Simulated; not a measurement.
## MnIr: band structure with PBE

Crystal: MnIr.

```
CELL_PARAMETERS angstrom
2.72590 0.00000 0.00000
0.00000 2.72590 0.00000
0.00000 0.00000 3.64300
ATOMIC_POSITIONS crystal
Ir 0.00000 0.00000 0.00000
Mn 0.50000 0.50000 0.50000
```

```json
{"Program": "unnamed code", "Task": "band structure", "Functional": "PBE", "Potentials or basis": "all-electron LAPW, scalar-relativistic", "Cutoff": "280 eV (chosen from the basis error)", "Basis error allowed": "0.001 eV/atom", "k mesh": "10 × 10 × 7", "Occupations": "fermi-dirac, width 0.05 eV", "Spin": "collinear spin, ferromagnetic start", "Starting moments": "[0.6, 4.0] μB"}
```

The pressure is -10.3 GPa, the band gap along the path is none (metal or under the smearing width) and the net moment is 1.59 μB per cell. The absolute moment is 1.98 μB per cell and the site moments are Ir -0.16; Mn +1.75 μB.

Stress tensor (GPa, compression positive):
```
-12.75   0.00   0.00
  0.00 -12.75   0.00
  0.00   0.00  -5.37
```

Levels at the corners of the path, in eV from the Fermi level:
Spin up:
```csv
point,band 26,band 27,band 28,band 29,band 30,band 31
Γ,-1.78,-1.04,-0.59,0.83,1.23,1.23
X,-2.41,-1.84,-1.46,-0.77,-0.57,1.49
M,0.45,0.86,1.26,1.26,1.90,1.90
Γ,-1.78,-1.04,-0.59,0.83,1.23,1.23
Z,-1.51,-1.23,-1.23,-1.01,-1.01,-0.61
R,-1.99,-0.23,-0.16,0.23,0.79,0.98
A,-2.57,-1.14,-0.71,0.46,1.95,7.82
Z,-1.51,-1.23,-1.23,-1.01,-1.01,-0.61
```
Spin down:
| point | band 24 | band 25 | band 26 | band 27 | band 28 | band 29 | band 30 | band 31 |
| --- | --- | --- | --- | --- | --- | --- | --- | --- |
| Γ | -2.13 | -2.13 | -0.80 | -0.19 | 1.12 | 2.03 | 2.09 | 2.09 |
| X | -3.37 | -1.97 | -1.30 | -0.96 | -0.74 | 0.53 | 0.64 | 2.93 |
| M | -4.88 | 1.80 | 1.90 | 1.90 | 2.02 | 2.02 | 2.15 | 2.24 |
| Γ | -2.13 | -2.13 | -0.80 | -0.19 | 1.12 | 2.03 | 2.09 | 2.09 |
| Z | -1.81 | -1.68 | -1.38 | -1.38 | 0.18 | 0.35 | 0.35 | 0.47 |
| R | -2.32 | -2.05 | -0.32 | -0.09 | -0.07 | 1.52 | 1.83 | 1.87 |
| A | -2.08 | -1.56 | -1.56 | -0.73 | 1.09 | 1.80 | 1.91 | 8.17 |
| Z | -1.81 | -1.68 | -1.38 | -1.38 | 0.18 | 0.35 | 0.35 | 0.47 |

It took 30 s on 2 threads of Intel(R) Xeon(R) 6975P-C (Granite Rapids) (shared host), peak memory 0.71 GiB.

Caveat: spin-orbit coupling is left out, which moves the levels of the heavy elements; the starting moments weren't kept.
